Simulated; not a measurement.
The system is LuBi.

```
Bi Lu
1.0
     0.00000    3.10197    3.10197
     3.10197    0.00000    3.10197
     3.10197    3.10197    0.00000
Bi Lu
1 1
Direct
  0.00000 0.00000 0.00000
  0.50000 0.50000 0.50000
```

The cell comes from a database or a generator and needn't be the stable form of this composition.

| Property | Result |
| --- | --- |
| Program | unnamed code |
| Task | relaxation of cell and atoms |
| Functional | PBE |
| Dispersion | D3(BJ)-ATM |
| Potentials or basis | built-in PAW |
| Cutoff | 420 eV (not typed: the program's choice for these potentials) |
| k mesh | 8 × 8 × 8 |
| Occupations | fermi-dirac, width 0.05 eV |
| Spin | no spin polarisation |

At the start: volume 29.85 Å³/atom.

**Question.** Where does the relaxation end?

**Answer.** It ends after 4 steps and the volume is 29.26 Å³/atom (-2.0 %); space group Fm-3m (No. 225, to 0.05 Å).

The path:
| step | energy change (eV) | largest force (eV/Å) | volume (Å³) |
| --- | --- | --- | --- |
| 1 | 0.0000 | 0.0000 | 59.70 |
| 2 | -0.0029 | 0.0000 | 57.70 |
| 3 | -0.0048 | 0.0000 | 58.52 |
| 4 | -0.0045 | 0.0000 | 58.52 |

Final structure:
```cif
data_structure
_symmetry_space_group_name_H-M 'P 1'
_symmetry_Int_Tables_number 1
_cell_length_a 4.3578
_cell_length_b 4.3578
_cell_length_c 4.3578
_cell_angle_alpha 60.000
_cell_angle_beta 60.000
_cell_angle_gamma 60.000
_cell_volume 58.52
loop_
_atom_site_label
_atom_site_type_symbol
_atom_site_fract_x
_atom_site_fract_y
_atom_site_fract_z
_atom_site_occupancy
Bi1 Bi 0.00000 0.00000 0.00000 1
Lu1 Lu 0.50000 0.50000 0.50000 1
```

Caveat: the plane-wave basis is chosen anew once the cell has moved, so the energies of steps on either side of that aren't comparable; pairwise dispersion overbinds metals, which lowers pressure and volume.

The run behind this (2 atoms in its input) needed 5.7 s on 2 threads of Arm Neoverse V2, with a peak memory of 0.37 GiB. Launch command: `dft run input.yaml --threads 2 --pin off --max-ram 5632MiB --backend cpu --events-out ev --progress --plain --runs-dir out`. The host was shared, and the program was a development build.
